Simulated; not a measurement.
Debugging a calculation of the elastic constants of LiH, space group Fm-3m (Python API).

`elastic_lih.py`
```python
"""Stiffness tensor and moduli of LiH."""

import dft as az
import numpy as np

KGRID = (10, 10, 10)

cell = (
    az.Lattice.of([0.0, 2.03675, 2.03675], [2.03675, 0.0, 2.03675], [2.03675, 2.03675, 0.0])
    .atom("Li", [0.0, 0.0, 0.0])
    .atom("H", [0.5, 0.5, 0.5])
)

base = (
    cell.calculation()
    .functional(az.Functional.PBE)
    .basis(34 * az.Ry)
    .occupations(az.OccupationsMethod.FIXED)
    .kpoints(*KGRID)
)
out = base.elastic("clamped_ion", strain=0.01).run()
elastic = out.elastic

print(np.array2string(np.round(elastic.c_gpa, 1) + 0.0, suppress_small=True))
print("Voigt stress of the unstrained cell (GPa, tension positive):", np.round(elastic.sigma0_gpa, 3) + 0.0)
print("smallest eigenvalue of C:", round(elastic.stability.min_eigenvalue_gpa, 1), "GPa; tensor positive definite:", elastic.stability.min_eigenvalue_gpa > 0)
# averaged moduli need a positive definite tensor
if elastic.stability.min_eigenvalue_gpa > 0:
    m = elastic.moduli
    anisotropy = 5 * m.g_voigt_gpa / m.g_reuss_gpa + m.k_voigt_gpa / m.k_reuss_gpa - 6
    print(f"Voigt K {m.k_voigt_gpa:.1f} G {m.g_voigt_gpa:.1f}; Reuss K {m.k_reuss_gpa:.1f} G {m.g_reuss_gpa:.1f}; universal anisotropy index {anisotropy:.3f}")
```

Running `python elastic_lih.py` prints:
```text
Traceback (most recent call last):
  File "elastic_lih.py", line 21, in <module>
    out = base.elastic("clamped_ion", strain=0.01).run()
          ~~~~~~~~~~~~^^^^^^^^^^^^^^^^^^^^^^^^^^^^
TypeError: ElasticStep.elastic() got an unexpected keyword argument 'strain'. Did you mean 'strains'?
```

Why does it end like this?

The fault: the step has no keyword strain; its name for that setting is amplitude, and without it the default holds. Mended:

```diff
--- before
+++ after
@@ -20,3 +20,3 @@
 )
-out = base.elastic("clamped_ion", strain=0.01).run()
+out = base.elastic("clamped_ion").run()
 elastic = out.elastic
```

With that change:

```console
$ python elastic_lih.py
[[69.3 11.3 11.3  0.   0.   0. ]
 [11.3 69.3 11.3  0.   0.   0. ]
 [11.3 11.3 69.3  0.   0.   0. ]
 [ 0.   0.   0.  46.1  0.   0. ]
 [ 0.   0.   0.   0.  46.1  0. ]
 [ 0.   0.   0.   0.   0.  46.1]]
Voigt stress of the unstrained cell (GPa, tension positive): [1.664 1.664 1.664 0.    0.    0.   ]
smallest eigenvalue of C: 46.1 GPa; tensor positive definite: True
Voigt K 30.6 G 39.3; Reuss K 30.6 G 37.3; universal anisotropy index 0.263
```

Reading the output:
- Under fixed occupations the level called the Fermi level is the highest filled one on the SCF mesh; off the mesh a filled band can lie a little above it.
- A positive definite tensor excludes instabilities under uniform strain alone; phonons elsewhere in the zone can still be imaginary.
- The cell stands under -1.7 GPa at these settings.
- The structure is a deposited one; some such entries were measured under pressure or heat, so a shift against it needn't be the functional's error alone.
- The constants belong to the cell that was strained; where it wasn't relaxed first it may be under stress.
- Finished in 9.8 s on 1 thread of Arm Neoverse V1, on a shared host, peak memory 0.36 GiB.

(A comment or docstring line of the script was reworded after the run, the code is as it ran.)
